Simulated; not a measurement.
What a change of settings does to a run on NaTiS₂

The geometry is COD entry 1538532, unchecked; take it as a test cell.

First run: DFT, PBE, PAW with the program's default frozen-core files, scalar-relativistic.

Command: `dft run input.yaml --threads 1 --pin off --max-ram 4096MiB --backend cpu --events-out ev --progress --plain --runs-dir out` The run took 22 s on 1 thread of Intel(R) Xeon(R) Processor @ 2.70GHz, on a shared host, peak memory 0.71 GiB.

```yaml
crystal:
  lattice:
    - [1.7344995398, 1.0014137762, 6.86]
    - [-1.7344995398, 1.0014137762, 6.86]
    - [0.0, -2.0028275524, 6.86]
  atoms:
    - { symbol: Na, position: [0.5, 0.5, 0.5] }
    - { symbol: Ti, position: [0.0, 0.0, 0.0] }
    - { symbol: S, position: [0.274, 0.274, 0.274] }
    - { symbol: S, position: [0.726, 0.726, 0.726] }
kpoints:
  mp_grid: { grid: [15, 15, 15] }
scf:
  occupations: { method: fermi_dirac, width: 0.08 }
hamiltonian:
  xc: pbe
  pseudopotentials: { kind: paw }
output:
  forces: true
  stress: true
  eigenvalues: true
  efg: { contact_densities: true }
```

Result: converged; pressure 11.88 GPa; largest force 3.294 eV/Å; 6 SCF iterations.

Spin polarisation is left out, and whether a magnetic state lies lower isn't shown here.

The input is then changed:

```diff
@@ -13,4 +13,5 @@
 scf:
   occupations: { method: fermi_dirac, width: 0.08 }
+  n_extra_bands: 4
 hamiltonian:
   xc: pbe
@@ -21,3 +22,7 @@
   eigenvalues: true
   efg: { contact_densities: true }
+  write_density: true
+  write_potential: true
+  elf: true
+  volumetric_format: npy
```

Question: What does the second run give?

Answer: It converged; energy at zero smearing 0.0 meV/atom from the first run; pressure 11.88 GPa; largest force 3.294 eV/Å; 6 SCF iterations.

The results part of its log:

```
SCF 1 converged in 6 iterations: F = -5794.932248 eV  dr2 = 5.08e-8
  greatest PAW one-centre occupation: 0.999 electrons in one spin orbital (limit 2), on the Na atom at site 0 (counted from 0), in its partial waves of l = 0
SCF converged after 6 iterations
Free energy (F): -5794.932248 eV
Harris-Foulkes:  -5794.932248 eV  (|F-HF|=2.00e-8)
Internal energy: -5794.870009 eV  (E = F + TS)
E sigma→0 (E₀):  -5794.901128 eV
Entropy (-TS):   -0.062239 eV (-15.560 meV/atom)
Fermi energy:    9.140236 eV
--- Per-component energies (eV) ---
  E_band       = -382.120654
  E_kinetic    = 617.914493
  E_local      = -2705.438699  (includes V_loc(G=0)·N_el)
  E_nonlocal   = 179.301245
  E_hartree    = 1050.226149
  E_xc         = -335.725922
  E_vxc        = -353.711104  (∫ρ·V_xc dr)
  E_paw        = -2511.614828  (= ΣΔE_a)
  E_vpaw       = -220.648127  (= ΣTr[D̂ρ^β])
  E_aug_tail   = 0.000087  (compensation charges beyond the density's cutoff)
  E_ewald      = -2089.532534
  E_smearing   = -0.062239  (= −TS)
  E_closure    = -0.000000  (closes the sum)
  Σ components = -5794.932248   (vs F -5794.932248, Δ=0.00e0)
--- Forces (eV/Å), atoms counted from 1 ---
  atom   1  Na     0.00000000    -0.00000000    -0.00000000
  atom   2  Ti     0.00000000     0.00000000     0.00000000
  atom   3  S      0.00000000    -0.00000000    -3.29398664
  atom   4  S      0.00000000     0.00000000     3.29398664
  max |Σ_I F_I| component: 9.25e-18 eV/Å
--- Stress (GPa, compression-positive) ---
       12.008955       0.000000       0.000000
        0.000000      12.008955       0.000000
        0.000000       0.000000      11.630112
  P = ⅓ Tr σ = 11.8827 GPa (118.827 kbar)
--- PAW observables at the nuclei: V_zz in 10²¹ V/m², potentials from the cell's mean, atoms counted from 1 ---
  atom   1  Na V_zz =    -0.783333   η = 0.0000   by run symmetry: allowed
            electrostatic potential = -979.236558 V   contact ρ = 5904.718863 e/Å³
  atom   2  Ti V_zz =    -1.508270   η = 0.0000   by run symmetry: allowed
            electrostatic potential = -2526.341690 V   contact ρ = 56785.254933 e/Å³
  atom   3  S  V_zz =    +0.402775   η = 0.0000   by run symmetry: allowed
            electrostatic potential = -1634.192804 V   contact ρ = 19765.214936 e/Å³
  atom   4  S  V_zz =    +0.402775   η = 0.0000   by run symmetry: allowed
            electrostatic potential = -1634.192804 V   contact ρ = 19765.214936 e/Å³
--- Band table (eV; the first three rows and the last of 344) ---
  k-point 0: bands = ["-48.5109", "-44.1297", "-24.8329", "-24.8329", "-24.7375", "-16.0400", "-16.0400", "-16.0178", "-6.0205", "-4.2086", "2.5687", "4.6008", "4.6008", "6.6060", "7.7068", "7.7068", "8.9896", "8.9896", "9.2385", "11.4580", "12.4996"]
  k-point 1: bands = ["-48.5104", "-44.1295", "-24.8391", "-24.8343", "-24.7363", "-16.0426", "-16.0406", "-16.0173", "-5.9659", "-4.2034", "2.6323", "4.4451", "4.6273", "6.7486", "7.3032", "7.5083", "9.0968", "9.1892", "9.2984", "11.5721", "12.1630"]
  k-point 2: bands = ["-48.5090", "-44.1291", "-24.8566", "-24.8381", "-24.7329", "-16.0498", "-16.0423", "-16.0159", "-5.8071", "-4.1893", "2.8169", "4.1113", "4.7018", "6.4655", "7.0105", "7.1216", "9.1372", "9.5100", "9.5633", "11.5175", "11.9796"]
  k-point 343: bands = ["-48.5104", "-44.1295", "-24.8391", "-24.8343", "-24.7363", "-16.0426", "-16.0406", "-16.0176", "-5.9208", "-4.2951", "3.1806", "4.3366", "4.6332", "5.6464", "7.2849", "7.4864", "9.0838", "9.1880", "10.2677", "11.6405", "12.2804"]
```
